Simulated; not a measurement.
The system is Fe.

```
Fe
1.0
     2.99688    1.94174    1.96511
     1.49844    3.88348    1.96511
     1.49844    1.94174    3.93021
Fe
2
Direct
  0.00000 0.00000 0.00000
  0.50000 0.50000 0.50000
```

Base run:

```yaml
Program: an electronic-structure code
Functional: r2SCAN
Potentials_or_basis: all-electron LAPW, scalar-relativistic
Cutoff: 316 eV (chosen from the basis error)
Basis_error_allowed: 0.001 eV/atom
k_mesh: 11 × 9 × 9
Occupations: fermi-dirac, width 0.05 eV
Spin: no spin polarisation
```

Its results: band gap on the k mesh none (metal or under the smearing width); pressure -28.0 GPa.

Question: The run is repeated on the same cell with these changes: spin from no spin polarisation to collinear spin, random start. What comes out?

Answer: Band gap on the k mesh none (metal or under the smearing width); pressure 6.3 GPa; net moment 5.28 μB per cell; site moments Fe +2.77 μB.

Caveats: the k mesh is thin for a metal, which can move the energy by tens of meV per atom; the pressure on the cell as given is tens of GPa (some runs); the starting moments weren't kept (some runs).

Run times: of two timed runs behind this (r2SCAN single point; inputs of 2 atoms), the shorter took 86 s of wall time and the longer 4.6 min, on 2 threads of Arm Neoverse N1. The hosts were shared with other jobs. The program was a development build.
